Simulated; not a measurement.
The system is Te3As2 (Kalgoorlieite).

```
Te As
1.0
     7.17865   -2.00995    0.00000
     7.17865    2.00995    0.00000
    -0.88117    0.00000    9.85970
Te As
6 4
Cartesian
  8.1320 0.0000 9.5097
  5.3441 0.0000 0.3500
  2.6092 0.0000 6.5173
  10.8670 0.0000 3.3424
  13.3139 0.0000 7.0319
  0.1622 0.0000 2.8278
  5.0590 0.0000 5.5155
  8.4171 0.0000 4.3442
  10.6914 0.0000 8.4715
  2.7847 0.0000 1.3882
```

- Program: an electronic-structure code
- Task: relaxation of cell and atoms
- Functional: r2SCAN
- Potentials or basis: built-in PAW
- Cutoff: 500 eV (not typed: the program's choice for these potentials)
- k mesh: 7 × 7 × 3
- Occupations: fermi-dirac, width 0.05 eV
- Spin: no spin polarisation

At the start: volume 28.45 Å³/atom.

Question: Where does the relaxation end?

Answer: It ends after 8 steps and the volume is 30.72 Å³/atom (+8.0 %); space group C2/m (No. 12, to 0.05 Å).

Step by step:
```
step  energy change (eV)  largest force (eV/Å)  volume (Å³)
   1              0.0000                0.1355       284.53
   2             -0.0286                0.3347       312.16
   3             -0.1044                0.1066       304.35
   4             -0.1098                0.0703       304.37
   5             -0.1135                0.0354       305.78
   6             -0.1147                0.0235       307.08
   7             -0.1150                0.0096       307.17
   8             -0.1183                0.0096       307.17
```

Final structure:
```
Te As
1.0
     7.51074   -2.01610    0.06943
     7.51074    2.01610    0.06943
    -0.82658    0.00000   10.13492
Te As
6 4
Direct
  0.63190 0.63190 0.97168
  0.36810 0.36810 0.02832
  0.22244 0.22244 0.66745
  0.77756 0.77756 0.33255
  0.95967 0.95967 0.71104
  0.04033 0.04033 0.28896
  0.37872 0.37872 0.56620
  0.62128 0.62128 0.43380
  0.79253 0.79253 0.85899
  0.20747 0.20747 0.14101
```

Caveat: the plane-wave basis is chosen anew once the cell has moved, so the energies of steps on either side of that aren't comparable; the PAW data sets come from PBE, with cores solved anew for the run's functional, which leaves a small shift of forces and pressure.

Run time: the r2SCAN cell relaxation behind this (10 atoms in its input) took 2.4 min on 4 threads of Intel Xeon 6975P-C (Granite Rapids), with a peak memory of 2.7 GiB. Command: `dft run input.yaml --threads 4 --pin off --max-ram 11264MiB --backend cpu --events-out ev --progress --plain --runs-dir out`. The host was shared, and the program was a development build.
